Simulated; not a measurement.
## Deforming CsI

```
CELL_PARAMETERS angstrom
4.56670 0.00000 0.00000
0.00000 4.56670 0.00000
0.00000 0.00000 4.56670
ATOMIC_POSITIONS crystal
Cs 0.00000 0.00000 0.00000
I 0.50000 0.50000 0.50000
```

Atom numbers follow the list: Cs1, I2.

The cell is COD entry 9008790, as deposited and not checked against the literature; nothing was relaxed.

Spin–orbit coupling is left out, though it moves levels of the heavy atoms by tenths of an eV or more.

Theory: DFT, PBE, all-electron PAW with datasets made for the crystal, scalar-relativistic.

Numerical set-up: a Γ-centred 7×7×7 k mesh, Fermi–Dirac smearing of 0.01 eV, cutoff 180 eV (chosen by the program for this cell), no spin polarisation.

The unchanged cell is at 0.75 GPa.

x, y and z are the Cartesian axes of the cell as listed; fractional coordinates follow a strain, and an engineering shear is twice the off-diagonal strain component.

Vzz stands for the principal value of largest size of the field-gradient tensor, whatever its axis.

Spin–orbit coupling is left out, which moves gradients at and beside heavy atoms by some per cent and at worst by a factor of two.

Problem. With this change (z strained by -3 % at fixed volume), what becomes of the energy and stress and field gradients and gap?

Solution. Energy change +4 meV/atom; stress change (xx, yy, zz, yz, xz, xy) -0.28, -0.28, 0.56, 0.00, 0.00, 0.00 GPa, compression positive; Vzz in 10²¹ V/m²: Cs1 0 → 1.73 (η = 0.00), I2 0 → -2.97 (η = 0.00); gap on the k mesh 3.91 → 3.73 eV.

Problem. With this change (atom 2 (I) moved by (0.2000, 0.0000, 0.0000) Å), what becomes of the energy and stress and forces and field gradients and gap?

Solution. Energy change +8 meV/atom; stress change (xx, yy, zz, yz, xz, xy) 0.08, 0.16, 0.16, 0.00, 0.00, 0.00 GPa, compression positive; change of the force on I2 (-0.157, 0.000, 0.000) eV/Å; Vzz in 10²¹ V/m²: Cs1 0 → 0.44 (η = 0.00), I2 0 → -0.05 (η = 0.00); gap on the k mesh 3.91 → 3.92 eV.

Problem. What force constant does this one finite step give for I2 along its displacement (all its periodic images move with it)?

Solution. k = −ΔF·u/|u|² = 0.79 eV/Å², so the force pulls the atom back.

Cost: 3 timed runs behind this (inputs of 2 atoms) needed 8 to 12 s of wall time each, on one thread of Intel Xeon 6975P-C (Granite Rapids) or Intel Xeon Platinum 8259CL (Skylake/Cascade Lake). Launch command: `dft run input.yaml --threads 1 --pin off --max-ram 2048MiB --backend cpu --events-out ev --progress --plain --runs-dir out`. The hosts were shared, so the times are rough. The program was a development build.
